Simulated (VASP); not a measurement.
# Mg2Sn in VASP: relaxing the cell

Aim: the equilibrium cell of Mg2Sn built on the antifluorite prototype with PBE. The results are then set beside those of the unnamed code from the same starts.

Program: VASP 6.6.1. PAW datasets, plane waves, zero pressure. No spin polarisation and no zero-point or thermal motion.

**The experiment to reproduce.**

Q: What is the lattice constant?
A: Single-crystal X-ray diffraction on melt-grown, Mg-deficient crystals gives 6.7625 ± 0.0002 Å at about 5.6% Mg vacancies and 6.7576 ± 0.0002 Å at about 12% [2]. X-ray diffraction on material formed by magnesiating a Bi–Sn film electrode gives 6.759 Å [1].

Q: Does the spread matter for a comparison?
A: Hardly. The three values lie within 0.005 Å of each other, less than the usual difference between density functionals. The cell shrinks as the argon pressure during growth rises [2], so the less deficient crystal is the nearer match to a stoichiometric cell.

Q: What is the Seebeck coefficient?
A: At 300 K, undoped n-type ingots give −166 μV/K when grown under 0.6 atm of argon and −115 μV/K at the highest pressure, a difference put down to electron concentration [2]. A calculation needs the carrier density of each ingot, not that of an ideal intrinsic crystal.

Q: At what voltage does tin take up magnesium?
A: Bi–Sn film electrodes show a discharge plateau near 0.16 V against Mg²⁺/Mg, assigned to magnesiation of Sn [1]. Measured under current, it should lie somewhat below the equilibrium voltage.

Sources

[1] "Enhancing Magnesium-Ion Storage in a Bi–Sn Anode through Dual-Phase Engineering" (2024, doi:10.1021/acsami.4c11272)
[2] "Control of the Thermoelectric Properties of Mg2Sn Single Crystals via Point-Defect Engineering" (2020, doi:10.1038/s41598-020-58998-1)

The values used for the comparison:

“Control of the Thermoelectric Properties of Mg2Sn Single Crystals via Point-Defect Engineering”, 2020, pmc:7005024 reports, for a bulk crystal of Mg2Sn: lattice constant a 6.7625 ± 0.0002 Å.

The runs below are set against these values where they give the same quantity.

## (1) Starting point

It is cubic, Fm-3m (No. 225); conventional cell a = 6.584 Å, 23.79 Å³ an atom. Near Sn stand 8 Mg at 2.85 Å; near Mg stand 4 Sn at 2.85 Å.

As a file:

```xyz
3
Lattice="0.0000 3.2922 3.2922 3.2922 0.0000 3.2922 3.2922 3.2922 0.0000" Properties=species:S:1:pos:R:3 pbc="T T T"
Sn    0.0000    0.0000    0.0000
Mg    1.6461    1.6461    1.6461
Mg    4.9384    4.9384    4.9384
```

## (2) Relaxation with PBE

The input, INCAR:

```
ENCUT = 600.000000
SIGMA = 0.020000
EDIFF = 1.00e-07
EDIFFG = -5.00e-03
GGA = PE
PREC = Accurate
IBRION = 2
ISIF = 3
ISMEAR = -1
NBANDS = 16
NELM = 120
NSW = 40
LASPH = .TRUE.
LCHARG = .FALSE.
LWAVE = .FALSE.
LREAL = .FALSE.
```

The input, KPOINTS:

```
KPOINTS created by Atomic Simulation Environment
0
Gamma
6 6 6
0 0 0
```

The input, POSCAR:

```
Sn Mg
 1.0000000000000000
     0.0000000000000000    3.2922359870000002    3.2922359870000002
     3.2922359870000002    0.0000000000000000    3.2922359870000002
     3.2922359870000002    3.2922359870000002    0.0000000000000000
 Sn  Mg
   1   2
Cartesian
  0.0000000000000000  0.0000000000000000  0.0000000000000000
  1.6461179935000001  1.6461179935000001  1.6461179935000001
  4.9383539805000005  4.9383539805000005  4.9383539805000005
```

The run uses the recommended PBE PAW datasets (18 valence electrons a neutral cell).

Run with:

```console
$ mpirun -np 1 vasp_std
```

The first run moved the cell so far that it was started again from its end, on a fresh basis. The second run's POSCAR:

```
Sn Mg
 1.0000000000000000
     0.0000000000000000    3.4036203810354126    3.4036203810354126
     3.4036203810354126    0.0000000000000000    3.4036203810354126
     3.4036203810354126    3.4036203810354126   -0.0000000000000000
 Sn  Mg
   1   2
Cartesian
  0.0000000000000000  0.0000000000000000  0.0000000000000000
  1.7018101905177063  1.7018101905177063  1.7018101905177063
  5.1054305715531179  5.1054305715531179  5.1054305715531187
```

The files below are the second run's.

Printed to the terminal (iteration lines stand in OSZICAR):

```text
POSCAR found type information on POSCAR SnMg
 POSCAR found :  2 types and       3 ions
 LDA part: xc-table for (Slater+PW92), standard interpolation
 POSCAR, INCAR and KPOINTS ok, starting setup
 FFT: planning ... GRIDC
 FFT: planning ... GRID_SOFT
 FFT: planning ... GRID
 WAVECAR not read
 WARNING: random wavefunctions but no delay for mixing, default for NELMDL
 entering main loop
 curvature:   0.00 expect dE= 0.000E+00 dE for cont linesearch  0.000E+00
 search vector abs. value=  0.158E-05
 reached required accuracy - stopping structural energy minimisation
```

OSZICAR:

```text
N       E                     dE             d eps       ncg     rms          rms(c)
DAV:   1     0.100364165438E+03    0.10036E+03   -0.89755E+03   512   0.127E+03
DAV:   2     0.861616259022E+00   -0.99503E+02   -0.96520E+02   544   0.329E+02
DAV:   3    -0.748932781488E+01   -0.83509E+01   -0.83098E+01   648   0.787E+01
DAV:   4    -0.770006511465E+01   -0.21074E+00   -0.21070E+00   616   0.133E+01
DAV:   5    -0.770889891004E+01   -0.88338E-02   -0.88336E-02   760   0.253E+00    0.321E+00
DAV:   6    -0.746587422181E+01    0.24302E+00   -0.22008E-01   648   0.191E+00    0.177E+00
DAV:   7    -0.740531685595E+01    0.60557E-01   -0.19120E-01   624   0.257E+00    0.479E-01
DAV:   8    -0.740696122223E+01   -0.16444E-02   -0.17367E-02   680   0.148E+00    0.195E-01
DAV:   9    -0.740719499851E+01   -0.23378E-03   -0.15838E-03   648   0.464E-01    0.483E-02
DAV:  10    -0.740719055943E+01    0.44391E-05   -0.13901E-04   624   0.763E-02    0.230E-02
DAV:  11    -0.740720795741E+01   -0.17398E-04   -0.10609E-04   576   0.811E-02    0.149E-02
DAV:  12    -0.740720777852E+01    0.17889E-06   -0.38907E-06   648   0.144E-02    0.152E-02
DAV:  13    -0.740720754695E+01    0.23157E-06   -0.14281E-07   568   0.322E-03    0.220E-02
DAV:  14    -0.740720747947E+01    0.67487E-07   -0.86161E-06   624   0.308E-02    0.153E-02
DAV:  15    -0.740720739084E+01    0.88627E-07   -0.32908E-07   576   0.525E-03
   1 F= -.74072074E+01 E0= -.74071824E+01  d E =-.740721E+01
```

From OUTCAR:

```text
k-points           NKPTS =     16   k-points in BZ     NKDIM =     16   number of bands    NBANDS=     16

   NELECT =      18.0000    total number of electrons

   dimension x,y,z NGX =    40 NGY =   40 NGZ =   40
   dimension x,y,z NGXF=    80 NGYF=   80 NGZF=   80

  energy-cutoff  :      600.00
  volume of cell :       78.86
      direct lattice vectors                 reciprocal lattice vectors
     0.000000000  3.403620381  3.403620381    -0.146902399  0.146902399  0.146902399
     3.403620381  0.000000000  3.403620381     0.146902399 -0.146902399  0.146902399
     3.403620381  3.403620381  0.000000000     0.146902399  0.146902399 -0.146902399

 k-points in reciprocal lattice and weights: KPOINTS created by Atomic Simulation Env
   0.00000000  0.00000000  0.00000000       0.005
   0.16666667  0.00000000  0.00000000       0.037
   0.33333333  0.00000000  0.00000000       0.037
   0.50000000  0.00000000  0.00000000       0.019
   0.16666667  0.16666667  0.00000000       0.028
   0.33333333  0.16666667  0.00000000       0.111
   0.50000000  0.16666667  0.00000000       0.111
  -0.33333333  0.16666667  0.00000000       0.111
[... 8 more k-points ...]

 E-fermi :   4.0459

 k-point     1 :       0.0000    0.0000    0.0000
  band No.  band energies     occupation
      1     -16.8171      2.00000
      2     -16.8171      2.00000
      3     -16.8171      2.00000
      4     -16.7808      2.00000
      5     -16.7808      2.00000
      6      -4.8735      2.00000
      7       4.1437      0.01492
      8       4.1437      0.01492
      9       4.1437      0.01492
     10       5.4454      0.00000
     11       6.2538      0.00000
     12       6.2538      0.00000
     13       6.2538      0.00000
     14       8.0267      0.00000
     15       9.5569      0.00000
     16       9.5569      0.00000

 k-point     2 :       0.1667    0.0000    0.0000
  band No.  band energies     occupation
      1     -16.8170      2.00000
      2     -16.8163      2.00000
      3     -16.8163      2.00000
      4     -16.7806      2.00000
      5     -16.7806      2.00000
      6      -4.6555      2.00000
      7       2.3013      2.00000
      8       3.8466      1.99991
      9       3.8466      1.99991
     10       5.4282      0.00000
     11       6.6764      0.00000
     12       6.6764      0.00000
     13       7.4601      0.00000
     14       8.5144      0.00000
     15       8.5144      0.00000
     16       8.9859      0.00000

 k-point     3 :       0.3333    0.0000    0.0000
  band No.  band energies     occupation
      1     -16.8166      2.00000
      2     -16.8148      2.00000
      3     -16.8148      2.00000
      4     -16.7804      2.00000
      5     -16.7804      2.00000
      6      -4.0810      2.00000
      7       0.3182      2.00000
      8       3.4634      2.00000
      9       3.4634      2.00000
     10       4.9036      0.00000
     11       6.5704      0.00000
     12       6.5704      0.00000
     13       8.3519      0.00000
     14       9.3025      0.00000
     15       9.3025      0.00000
     16       9.5977      0.00000

 k-point     4 :       0.5000    0.0000    0.0000
  band No.  band energies     occupation
      1     -16.8165      2.00000
      2     -16.8141      2.00000
      3     -16.8141      2.00000
      4     -16.7802      2.00000
      5     -16.7802      2.00000
      6      -3.6437      2.00000
      7      -0.6070      2.00000
      8       3.3213      2.00000
      9       3.3213      2.00000
     10       4.7243      0.00000
     11       6.3388      0.00000
     12       6.3388      0.00000
     13       8.0485      0.00000
     14      10.9551      0.00000
     15      10.9551      0.00000
     16      11.4964      0.00000

[... the tables of k-points 5 to 16 left out ...]

  Total       -0.0057138     -0.0057138     -0.0057138      0.0000000      0.0000000     -0.0000000
  in kB       -0.1160867     -0.1160867     -0.1160867      0.0000000      0.0000000     -0.0000000
  external PRESSURE =      -0.1160867 kB  Pullay stress =       0.0000000 kB

 POSITION                                       TOTAL-FORCE (eV/Angst)
 -----------------------------------------------------------------------------------
      0.00000      0.00000      0.00000         0.000000      0.000000      0.000000
      1.70181      1.70181      1.70181        -0.000000      0.000000     -0.000000
      5.10543      5.10543      5.10543         0.000000     -0.000000      0.000000
 -----------------------------------------------------------------------------------
    total drift:                               -0.000000      0.000000     -0.000000

  FREE ENERGIE OF THE ION-ELECTRON SYSTEM (eV)
  ---------------------------------------------------
  free  energy   TOTEN  =        -7.4072073908 eV

  energy  without entropy=       -7.4071574580  energy(sigma->0) =       -7.40718242
```

CONTCAR

```
Sn Mg
   1.00000000000000
     0.0000000000000000    3.4036203810354126    3.4036203810354126
     3.4036203810354126    0.0000000000000000    3.4036203810354126
     3.4036203810354126    3.4036203810354126    0.0000000000000000
  Sn              Mg
     1     2
Direct
     0.0000000000000000    0.0000000000000000    0.0000000000000000
     0.2500000000000000    0.2500000000000000    0.2500000000000000
     0.7500000000000000    0.7500000000000000    0.7500000000000000

  0.00000000E+00  0.00000000E+00  0.00000000E+00
  0.00000000E+00  0.00000000E+00  0.00000000E+00
  0.00000000E+00  0.00000000E+00  0.00000000E+00
```

Hardware: 1 MPI rank of Intel Xeon Platinum 8488C, shared host.

|  | before | after | change |
| --- | --- | --- | --- |
| a (Å) | 6.584 | 6.807 | +3.38 % |
| volume (Å³/atom) | 23.789 | 26.286 | +10.50 % |
| shortest distance (Å) | 2.851 | 2.948 | +3.38 % |
| space group | Fm-3m | Fm-3m | same |

## (3) The relaxed cells

```
level  a (Å)  volume (Å³/atom)  space group  unnamed: volume (Å³/atom)
  PBE  6.807            26.286        Fm-3m                    26.372
```

What this shows: The PBE run changed the volume by +10.5 % from its own start of 23.79 Å³/atom. A measured a is 6.7625 Å (“Control of the Thermoelectric Properties of Mg2Sn Single Crystals via Point-Defect Engineering”, 2020, pmc:7005024); the misses are PBE +0.7 %. 2 values of this kind are on record (6.7576 to 6.7625 Å); this one was drawn at random. The two programs differ by at most 0.33 % in volume. The two codes have different PAW datasets and cutoffs. VASP's cell holds 18 valence electrons and the unnamed code's 34.

Cost: the PBE relaxation behind this (3 atoms in its input) took 33 s of wall time on one MPI rank of Intel Xeon Platinum 8488C. The machine was shared with other jobs.
